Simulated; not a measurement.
Metals for narrow interconnects: the product ρλ

Plane-wave DFT, PBE, scalar-relativistic PAW potentials, cutoff 420 eV, no spin-orbit coupling; no spin polarisation. Relaxed crystals; Boltzmann transport at 300 K with one relaxation time τ for all states, on bands interpolated from the mesh shown (Fermi–Dirac smearing 0.15 eV in the self-consistent run).

| metal | k mesh | σ/τ xx, yy, zz (10²⁰ Ω⁻¹ m⁻¹ s⁻¹) | N(E_F) (states eV⁻¹ nm⁻³, both spins) |
| --- | --- | --- | --- |
| Ru (P6_3/mmc) | 18×18×10 | 14.09, 14.09, 17.66 | 60.1 |
| TiC (Fm-3m) | 16×16×16 | 2.65, 2.65, 2.65 | 14.3 |
| Rh (Fm-3m) | 20×20×20 | 19.71, 19.71, 19.71 | 95.1 |
| Cu (Fm-3m) | 20×20×20 | 16.14, 16.14, 16.14 | 25.7 |
| Mo (Im-3m) | 20×20×20 | 14.85, 14.85, 14.85 | 37.8 |
| SnAu (P6_3/mmc) | 12×12×8 | 11.19, 11.19, 9.06 | 14.6 |

Q: Get the Fermi velocity and ρλ of each, along its best-conducting axis, without knowing τ.

A: The trace of σ/τ is e²N(E_F)⟨v²⟩, which gives the root mean square velocity. With ρ = 1/((σ/τ)τ) and λ = vτ the time drops out: ρλ = v/(σ/τ).
| metal | v (10⁵ m/s) | ρλ (10⁻¹⁶ Ω m²) |
| --- | --- | --- |
| Rh (Fm-3m) | 6.23 | 3.2 |
| Ru (P6_3/mmc) | 6.90 | 3.9 |
| Mo (Im-3m) | 8.58 | 5.8 |
| Cu (Fm-3m) | 10.85 | 6.7 |
| SnAu (P6_3/mmc) | 11.58 | 10.3 |
| TiC (Fm-3m) | 5.90 | 22.3 |

ρλ measures the inverse of the Fermi surface's area in k space (1/(ρλ) = e²S_F/(12π³ħ) for an isotropic metal), not the velocity: slow d electrons on a large surface can match fast s electrons. Copper's value in the literature is about 6.7×10⁻¹⁶ Ω m².

Q: How much resistivity do surfaces and grain boundaries add in a square wire 15 nm wide, with diffuse surfaces, grains as wide as the wire and a reflection coefficient of 0.3?

A: In the common approximations to Fuchs–Sondheimer and Mayadas–Shatzkes, Δρ = ρλ [3(1 − p)/(4d) + 3R/(2D(1 − R))], with specularity p = 0, R = 0.3, and width d and grain size D both 15 nm, so Δρ = ρλ × 0.93×10⁸ m⁻¹: Rh (Fm-3m) 2.9 μΩ cm, Ru (P6_3/mmc) 3.6 μΩ cm, Mo (Im-3m) 5.4 μΩ cm, Cu (Fm-3m) 6.2 μΩ cm, SnAu (P6_3/mmc) 9.6 μΩ cm, TiC (Fm-3m) 20.7 μΩ cm. The rise is smallest in Rh (Fm-3m). The wire's resistivity is this plus the bulk value, which needs phonon and disorder scattering and wasn't computed, so a small ρλ is needed but not enough: a wire metal must also be stable, stay ordered and resist electromigration and oxidation. One τ for all states gives, as a rule, a lower ρλ than one λ would, by some tens of per cent where velocities vary over the Fermi surface, which flatters d metals against copper, and the values hang on the mesh; the best axis of an anisotropic metal needs oriented grains, and the mean velocity understates λ along it.

Spin-orbit coupling, left out, matters for the members with heavy elements.

Cost: about 30 core-minutes for the runs cited, on AMD EPYC 9R45 (Zen 5), Intel Xeon Platinum 8259CL (Skylake/Cascade Lake), Intel Xeon 6975P-C (Granite Rapids) and other processors (shared hosts).